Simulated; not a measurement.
The system is MnBr2.

```
CELL_PARAMETERS angstrom
3.82000 0.00000 0.00000
-1.91000 3.30822 0.00000
0.00000 0.00000 6.19000
ATOMIC_POSITIONS crystal
Br 0.66667 0.33333 0.75000
Br 0.33333 0.66667 0.25000
Mn 0.00000 0.00000 0.00000
```

Base run:

| Quantity | Value |
| --- | --- |
| Program | unnamed code |
| Functional | PBEsol |
| Potentials or basis | built-in PAW |
| Cutoff | 420 eV (not typed: the program's choice for these potentials) |
| k mesh | 8 × 8 × 5 |
| Occupations | fermi-dirac, width 0.05 eV |
| Spin | collinear spin, ferromagnetic start |
| Starting moments | [0.0, 0.0, 4.0] μB |
| Hubbard terms | Mn d U = 6 eV |

Its results: band gap on the k mesh 3.29 eV, indirect (least direct gap 3.43 eV); pressure 1.2 GPa; net moment 5.00 μB per cell; site moments Br +0.03; Mn +4.60 μB; largest force 0.067 eV/Å.

Q: The run is repeated on the same cell with these changes: hubbard terms from Mn d U = 6 eV to Mn d U = 8 eV. What comes out?

A: Band gap on the k mesh 3.35 eV, indirect (least direct gap 3.49 eV); pressure 1.9 GPa; net moment 5.00 μB per cell; site moments Br +0.02; Mn +4.63 μB; largest force 0.032 eV/Å.

Caveats: the magnetic or orbital state may not be the lowest; the cell's inner coordinates are idealised or old, which leaves forces on the atoms; this functional lacks dispersion, which binds the layers, so the pressure and a relaxed spacing across them are unreliable; the PAW data sets come from PBE, with cores solved anew for the run's functional, which leaves a small shift of forces and pressure.

Time and hardware: two timed runs behind this (PBEsol+U band structure; inputs of 3 atoms) needed 14 s of wall time each, on 2 threads of Arm Neoverse V1. Launch command: `dft run input.yaml --threads 2 --pin off --max-ram 5632MiB --backend cpu --events-out ev --progress --plain --runs-dir out`. The hosts were shared, so the times are rough. The program was a development build.
